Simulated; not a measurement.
**MgZnO2 under changes of volume**

One of the cells (12.324 Å³/atom); the others are scaled copies at fixed shape and fractional positions:

```xyz
4
Lattice="3.3057 0.0000 0.0000 -1.6529 2.8628 0.0000 0.0000 0.0000 5.2091" Properties=species:S:1:pos:R:3 pbc="T T T"
Zn    1.6529    0.9543    0.0166
Mg    0.0000    1.9085    2.5876
O     1.6529    0.9543    2.0281
O     0.0000    1.9085    4.5982
```

The cell comes from a database or a generator and needn't be the stable form of this composition.

* Program: an electronic-structure code
* Functional: PBE
* Potentials or basis: all-electron LAPW, scalar-relativistic
* Cutoff: 413 eV (chosen from the basis error)
* Basis error allowed: 0.001 eV/atom
* k mesh: 9 × 9 × 5
* Occupations: fermi-dirac, width 0.05 eV
* Spin: no spin polarisation

```tsv
volume (Å³/atom)	energy over the lowest point (meV/atom)	pressure (GPa)	gap on the mesh (eV)	largest force (eV/Å)
11.585	15.04	7.7	1.88	0.054
11.831	5.66	4.6	1.83	0.025
12.078	0.80	1.8	1.78	0.022
12.324	0.00	-0.7	1.73	0.032
12.571	?	?	?	?
12.817	9.01	-5.0	1.64	0.068
13.064	18.12	-6.8	1.59	0.085
```

What does the run at 12.571 Å³/atom give?

Energy over the lowest point 2.86 meV/atom; pressure -3.0 GPa; gap on the mesh 1.68 eV; largest force 0.049 eV/Å.

Worked out: A Birch-Murnaghan fit of order 3 (a polynomial in V^(-2/3)) to the other rows has its minimum at 12.25 Å³/atom with B0 = V·E''(V) = 122 GPa and B' = 4.4 at fixed shape and positions, which overstates the stiffness. It gives 2.87 meV/atom at 12.571 Å³/atom, against the run's 2.86, and -dE/dV = -3.0 GPa, against -3.0. A straight line through the other rows of the gap, of slope -2.4 eV per unit of ln V (its deformation potential), gives 1.68 eV, against the run's 1.68.

Energies are extrapolated to zero smearing.

Timing: 7 timed runs behind this (PBE single point; inputs of 4 atoms) took 42 to 43 s of wall time each (median 42 s), on 2 threads of Arm Neoverse V1. Launch command: `dft run input.yaml --threads 2 --pin off --max-ram 6144MiB --backend cpu --events-out ev --progress --plain --runs-dir out`. The hosts were shared with other jobs. The program was a development build.
